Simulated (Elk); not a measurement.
## Deep levels in Sn

```
Sn
1.0
     0.00000    2.39171    2.39171
     2.39171    0.00000    2.39171
     2.39171    2.39171    0.00000
Sn
1
Cartesian
  0.0000 0.0000 0.0000
```

Conventional cell: a = 4.783 Å, b = 4.783 Å, c = 4.783 Å, α = 90.00°, β = 90.00°, γ = 90.00°. Sn (atom 1) has 12 Sn at 3.38 Å as nearest neighbours.

The cell is the one relaxed in the Materials Project (mp-1022725), not relaxed further here; entries there can be hypothetical.

These are results of Elk 11.2.3 with local patches, DFT, PBE, all-electron APW+lo, Dirac cores, scalar-relativistic bands, not measurements.

Settings: a Γ-centred 12×12×12 k mesh, Fermi–Dirac smearing of 0.0544 eV, R·Kmax = 8 on the mean sphere radius, lmax = 10, no spin polarisation; no run of a second program bears this one out, and levels, gaps and moments can depend on Elk's basis and start.

Levels are Kohn–Sham eigenvalues in eV below the Fermi level. Cores are solved by the Dirac equation on point nuclei, without Breit or QED terms; the bands are scalar-relativistic. These are initial-state values: measured binding energies are usually larger (except deep s levels of the heaviest atoms), while splittings and shifts carry over better.

Sn (sphere radius 2.60 bohr, 48.04 e inside): 1s 28991.6, 2s 4371.9, 2p1/2 4083.4, 2p3/2 3852.7, 3s 840.26, 3p1/2 723.07, 3p3/2 680.95, 3d3/2 473.91, 3d5/2 465.22, 4s 129.48

What are the spin–orbit splittings of the core shells of Sn?

2p 230.7 eV, 3p 42.1 eV, 3d 8.7 eV.

The Elk run behind this took 42 s (wall time) on one thread (processor not recorded). The command was `OMP_NUM_THREADS=1 elk`.
